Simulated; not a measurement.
The system is CrN.

```
CELL_PARAMETERS angstrom
2.93230 0.00000 0.00000
0.00000 2.93230 0.00000
0.00000 0.00000 4.13465
ATOMIC_POSITIONS crystal
Cr 0.50000 0.00000 0.26988
Cr 0.00000 0.50000 0.73012
N 0.00000 0.50000 0.23500
N 0.50000 0.00000 0.76501
```

The cell is a database's computed one.

Base run:

| Item | Value |
| --- | --- |
| Program | unnamed code |
| Functional | PBEsol |
| Potentials or basis | built-in PAW |
| Cutoff | 420 eV (not typed: the program's choice for these potentials) |
| k mesh | 8 × 8 × 6 |
| Occupations | fermi-dirac, width 0.05 eV |
| Spin | collinear spin, ferromagnetic start |
| Starting moments | [3.75, 3.75, 0.0, 0.0] μB |
| Fixed moment | 7.5 μB |

Its results: pressure 22.4 GPa; site moments Cr +2.68; N +0.39 μB; largest force 1.748 eV/Å.

Q: The run is repeated on the same cell with these changes: fixed moment from 7.5 μB to 1.5 μB; moments at the start from [3.75, 3.75, 0.0, 0.0] to [0.75, 0.75, 0.0, 0.0]. What comes out?

A: Pressure -28.9 GPa; site moments Cr +0.70; N -0.05 μB; largest force 0.545 eV/Å.

Caveats: the total moment is fixed, so each spin has its own Fermi level; only a ferromagnetic start was run, and an antiferromagnetic order may lie lower in energy; the PAW data sets come from PBE, with cores solved anew for the run's functional, which leaves a small shift of forces and pressure; the thresholds are loose for stress; forces of over 1 eV/Å show positions far from the minimum, so gaps and moduli don't describe the material at rest (some runs); the pressure on the cell as given is tens of GPa (some runs).

Timing: of two timed runs behind this (PBEsol single point; inputs of 4 atoms), the shorter took 3.2 s of wall time and the longer 3.6 s, on 2 threads of Intel Xeon Platinum 8259CL (Skylake/Cascade Lake). Launch command: `dft run input.yaml --threads 2 --pin off --max-ram 5632MiB --backend cpu --events-out ev --progress --plain --runs-dir out`. The hosts were shared with other jobs. The program was a development build.
